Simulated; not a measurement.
# PbO (Litharge) (P4/nmm): notebook

One crystal, PbO (Litharge), is run at these levels: LDA; tasks: band structure, single point, equation of state.

Program: an electronic-structure code. These are calculated values, not measurements. Logs are shortened: lines on timing, memory, paths and dates and some standing lists are left out, and cuts for length are marked.

## 1. Starting point

Symmetry: P4/nmm, No. 129, tetragonal system. Conventional cell: a = 3.990 Å, b = 3.990 Å, c = 5.010 Å, α = 90.00°, β = 90.00°, γ = 90.00°. Pb (site symmetry 4mm) is surrounded by 4 O at 2.33 Å. Around O (site symmetry -4m2) lie 4 Pb at 2.33 Å.

## 2. Band structure, LDA

Input file input.yaml:

```yaml
crystal:
  lattice:
    - [3.99, 0.0, 0.0]
    - [0.0, 3.99, 0.0]
    - [0.0, 0.0, 5.01]
  atoms:
    - { symbol: Pb, position: [0.5, 0.0, 0.76] }
    - { symbol: Pb, position: [0.0, 0.5, 0.24] }
    - { symbol: O, position: [0.5, 0.5, 0.0] }
    - { symbol: O, position: [0.0, 0.0, 0.0] }
hamiltonian:
  xc: lda
  pseudopotentials: { kind: paw }
kpoints:
  mp_grid: { grid: [7, 7, 6] }
  band_path:
    path:
      - [[0.0, 0.0, 0.0], [0.0, 0.5, 0.0], [0.5, 0.5, 0.0], [0.0, 0.0, 0.0], [0.0, 0.0, 0.5], [0.0, 0.5, 0.5], [0.5, 0.5, 0.5], [0.0, 0.0, 0.5]]
      - [[0.0, 0.5, 0.0], [0.0, 0.5, 0.5]]
      - [[0.5, 0.5, 0.0], [0.5, 0.5, 0.5]]
    npoints: 14
scf:
  occupations: { method: fermi_dirac, width: 0.05 }
  n_extra_bands: 10
output:
  forces: true
  stress: true
  eigenvalues: true
  fatbands: true
```

Potentials or basis: built-in PAW.

The run is started by

```console
dft run input.yaml --threads 2 --pin off --max-ram 5632MiB --backend cpu --events-out ev --progress --plain --runs-dir out
```

The program printed:

```text
Warning: RAYON_NUM_THREADS=2 ignored (pool sized by the plan → 2); use --threads N
scf.n_extra_bands = 10 over 20 filled bands (N_el = 40.0): the run solves 30 bands
Engine: dft, x86_64-unknown-linux-gnu
Pseudopotentials: kind: paw
Pseudopotential: Pb, paw, valence charge 14, recommended cutoff 420 eV (normal), Pb.paw
Pseudopotential: O, paw, valence charge 6, recommended cutoff 420 eV (normal), O.paw
Functional definition: SPW92
  exchange = slater_x
  correlation = pw_c
Crystal: 4 atoms, lattice volume = 79.760 Å³
Basis set: ecut = 420 eV, 1569 PW (Γ)
Bands: 30, of which v1, the nominal top of the filled ones, is band 20 counted from 1 (19 counted from 0)
Symmetry: 16 space group operations
Space group: P4/nmm (ITA 129), of the structure as read, at distance tolerance 4.3e-5 Å
k-points: 40 of 294
Non-local potential: Pb, projectors of the file, l = 0: 2, l = 1: 2, l = 2: 2, l = 3: 2
Non-local potential: O, projectors of the file, l = 0: 2, l = 1: 2, l = 2: 1
PAW form: soft (Blöchl's): semilocal exchange-correlation on the pseudo side does not see the compensation charge
PAW frozen core: Pb, regenerated for the run's functional, and the local potential with it (the file was generated under x = pbe(κ = 0.804, μ = 0.2195149727645171), c = pbe(β = 0.06672455060314922))
PAW frozen core: O, regenerated for the run's functional, and the local potential with it (the file was generated under x = pbe(κ = 0.804, μ = 0.2195149727645171), c = pbe(β = 0.06672455060314922))
PAW one-centre angular grid: Pb, 590 points (default); XC on 64 Gauss nodes
PAW one-centre angular grid: O, 110 points (default); XC on 64 Gauss nodes
Initial density: superposition of atomic densities (neutral atoms: chi_scale 0, normalization atom), corrected by the library's trained network
Initial wavefunctions: pseudopotential atomic-orbital guess
Functional: x = slater, c = lda
SCF iter   1: F=—  HF=-24314.568570 eV  |F-HF|=—  |Δ(HF+E_count)|=         —  Δρ=1.45e-2  dr2=1.72e-1  ethr=1.77e-3  ⟨swp⟩=7.0  Hψ=5928  notcnv=0  defer=30
preconditioner: auto → Resta (q_TF=auto, 2.432 Å⁻¹)  ε∞=3.1  [insulator: Δε(μ)=1.242 eV  Ē_g=18.350 eV  σ=0.050 eV  W_gap=1.00  n_scr=18 (ndim 8)  ℏωp=26.3 eV  f_vac=0.035  D(μ)=0.00/eV (n_scr^D=0)  ε∞_Penn≈3.1]
SCF iter   2: F=—  HF=-24314.543163 eV  |F-HF|=—  |Δ(HF+E_count)|=   2.54e-2  Δρ=8.19e-3  dr2=4.48e-2  ethr=4.31e-4  ⟨swp⟩=2.2  Hψ=2043  notcnv=0  defer=110
SCF iter   3: F=—  HF=-24314.533853 eV  |F-HF|=—  |Δ(HF+E_count)|=   9.31e-3  Δρ=1.83e-3  dr2=1.68e-3  ethr=1.12e-4  ⟨swp⟩=2.0  Hψ=1569  notcnv=0  defer=110
SCF iter   4: F=—  HF=-24314.533243 eV  |F-HF|=—  |Δ(HF+E_count)|=   6.10e-4  Δρ=2.92e-4  dr2=6.49e-5  ethr=4.19e-6  ⟨swp⟩=2.0  Hψ=1573  notcnv=0  defer=110
SCF iter   5: F=—  HF=-24314.533235 eV  |F-HF|=—  |Δ(HF+E_count)|=   7.50e-6  Δρ=7.87e-5  dr2=6.14e-6  ethr=1.62e-7  ⟨swp⟩=2.0  Hψ=1406  notcnv=0  defer=110
SCF iter   6: F=—  HF=-24314.533234 eV  |F-HF|=—  |Δ(HF+E_count)|=   8.94e-7  Δρ=1.62e-5  dr2=2.97e-7  ethr=1.53e-8  ⟨swp⟩=1.6  Hψ=1126  notcnv=0  defer=110
SCF iter   7: F=-24314.533234 eV  HF=-24314.533234 eV  |F-HF|=3.46e-10  |Δ(HF+E_count)|=   1.75e-8  Δρ=2.19e-6  dr2=3.63e-9  ethr=2.50e-10  ⟨swp⟩=11.4  Hψ=6636  notcnv=0
SCF 1 converged in 7 iterations: F = -24314.533234 eV  dr2 = 3.63e-9
NSCF: frozen V_eff on 129 k-points
SCF converged after 7 iterations
Free energy (F): -24314.533234 eV
Harris-Foulkes:  -24314.533234 eV  (|F-HF|=3.46e-10)
Internal energy: -24314.533234 eV  (E = F + TS)
E sigma→0 (E₀):  -24314.533234 eV
Entropy (-TS):   -0.000000 eV (-0.000 meV/atom)
Fermi energy:    8.731816 eV
--- Per-component energies (eV) ---
  E_band       = -118.003083
  E_kinetic    = 925.175202
  E_local      = -3100.938015  (includes V_loc(G=0)·N_el)
  E_nonlocal   = 809.940140
  E_hartree    = 1224.189055
  E_xc         = -582.028365
  E_vxc        = -452.027493  (∫ρ·V_xc dr)
  E_paw        = -20500.544602  (= ΣΔE_a)
  E_vpaw       = -748.538101  (= ΣTr[D̂ρ^β])
  E_aug_tail   = 0.004904  (compensation charges beyond the density's cutoff)
  E_ewald      = -3090.369968
  E_core_change = 0.038416  (= ΣΔE_core)
  E_smearing   = -0.000000  (= −TS)
  E_closure    = -0.000000  (closes the sum)
  Σ components = -24314.533234   (vs F -24314.533234, Δ=0.00e0)
--- Forces (eV/Å), atoms counted from 1 ---
  atom   1  Pb     0.00000000     0.00000000     0.60470560
  atom   2  Pb     0.00000000     0.00000000    -0.60470560
  atom   3  O      0.00000000     0.00000000     0.00000000
  atom   4  O      0.00000000     0.00000000     0.00000000
  max |Σ_I F_I| component: 1.11e-16 eV/Å
--- Stress (GPa, compression-positive) ---
       -3.682362       0.000000       0.000000
        0.000000      -3.682362       0.000000
        0.000000       0.000000      -3.507042
  P = ⅓ Tr σ = -3.6239 GPa (-36.239 kbar)
--- Band table (eV; the first three rows and the last of 40) ---
  k-point 0: bands = ["-9.9508", "-9.4609", "-7.8323", "-7.8323", "-7.7661", "-7.7583", "-7.6751", "-7.6036", "-7.6036", "-7.5984", "-7.5749", "-6.1459", "0.8463", "1.3107", "3.8602", "3.8602", "6.4140", "6.4856", "6.4856", "8.0247", "10.3979", "13.5056", "13.5448", "13.5448", "14.5461", "14.5461", "15.4353", "16.0116", "18.0508", "21.7910"]
  k-point 1: bands = ["-9.9436", "-9.4561", "-7.8210", "-7.8210", "-7.7675", "-7.7545", "-7.6691", "-7.6172", "-7.6172", "-7.6027", "-7.5809", "-6.1423", "0.1536", "2.1738", "3.9014", "3.9014", "6.4030", "6.4794", "6.4794", "7.8878", "10.1775", "12.8683", "12.8683", "13.3109", "15.3236", "15.3236", "15.3791", "16.1712", "19.2657", "21.8207"]
  k-point 2: bands = ["-9.9294", "-9.4465", "-7.7922", "-7.7922", "-7.7858", "-7.7280", "-7.6535", "-7.6508", "-7.6508", "-7.6142", "-7.5967", "-6.1352", "-0.4311", "3.1818", "3.9874", "3.9874", "6.3822", "6.4644", "6.4644", "7.4514", "9.9572", "12.1659", "12.1659", "12.5909", "16.2170", "16.2415", "16.2415", "16.5331", "21.1226", "21.8881"]
  k-point 39: bands = ["-9.6253", "-9.6033", "-7.7258", "-7.6986", "-7.6784", "-7.6539", "-7.6493", "-7.6465", "-7.6232", "-7.6224", "-6.7281", "-6.6340", "-0.0847", "0.0711", "3.9178", "4.2827", "5.8428", "6.0732", "6.8883", "7.0802", "11.4517", "11.5634", "12.1040", "12.9444", "13.6675", "14.3822", "18.9286", "19.0097", "21.9472", "22.4261"]
```

Run time: 5.7 s. Hardware: 2 threads of Intel Xeon Platinum 8488C (Sapphire Rapids), shared host; peak memory 0.43 GiB.

Results:

```
Free energy             : -24314.5332 eV
Pressure                : -3.6 GPa
Largest force           : 0.605 eV/Å
Band gap on the k mesh  : 1.39 eV, indirect (least direct gap 2.29 eV)
Band gap along the path : 1.11 eV, indirect (least direct gap 2.04 eV)
```

Forces on the atoms (eV/Å):
```
Pb   0.000  0.000  0.605
Pb   0.000  0.000 -0.605
O    0.000  0.000  0.000
O    0.000  0.000  0.000
```

Stress tensor (GPa, compression positive):
```
-3.68  0.00  0.00
 0.00 -3.68  0.00
 0.00  0.00 -3.51
```

Levels at the corners of the path, in eV from the valence-band top:
```
point  band 16  band 17  band 18  band 19  band 20  band 21  band 22  band 23  band 24  band 25
    Γ    -4.18    -1.62    -1.55    -1.55    -0.01     2.36     5.47     5.51     5.51     6.51
    X    -3.12    -2.90    -2.90    -1.64    -1.64     3.32     3.32     6.54     6.54     6.56
    M    -3.34    -1.66    -1.66    -0.93    -0.93     1.11     1.11     5.17     5.17     7.77
    Γ    -4.18    -1.62    -1.55    -1.55    -0.01     2.36     5.47     5.51     5.51     6.51
    Z    -4.00    -1.66    -1.58    -1.58    -0.91     1.90     3.87     3.87     4.18     8.58
    R    -3.61    -2.87    -2.87    -0.96    -0.96     3.04     3.04     6.18     6.18     7.28
    A    -3.83    -2.27    -2.27    -0.93    -0.93     3.39     3.39     4.69     4.69     5.67
    Z    -4.00    -1.66    -1.58    -1.58    -0.91     1.90     3.87     3.87     4.18     8.58
    X    -3.12    -2.90    -2.90    -1.64    -1.64     3.32     3.32     6.54     6.54     6.56
    R    -3.61    -2.87    -2.87    -0.96    -0.96     3.04     3.04     6.18     6.18     7.28
    M    -3.34    -1.66    -1.66    -0.93    -0.93     1.11     1.11     5.17     5.17     7.77
    A    -3.83    -2.27    -2.27    -0.93    -0.93     3.39     3.39     4.69     4.69     5.67
```

Caveat: the k mesh misses the band edges, so the gap on the mesh is wider than the one along the path; the pressure holds a Pulay correction of +0.4 GPa for the finite cutoff; spin-orbit coupling is left out, which as a rule narrows the gap of such compounds by several tenths of an eV; the PAW data sets come from PBE, with cores solved anew for the run's functional, which leaves a small shift of forces and pressure. A hybrid or GW would open this gap; LDA tends to underestimate it.

(Continued in part 2 of 2.)
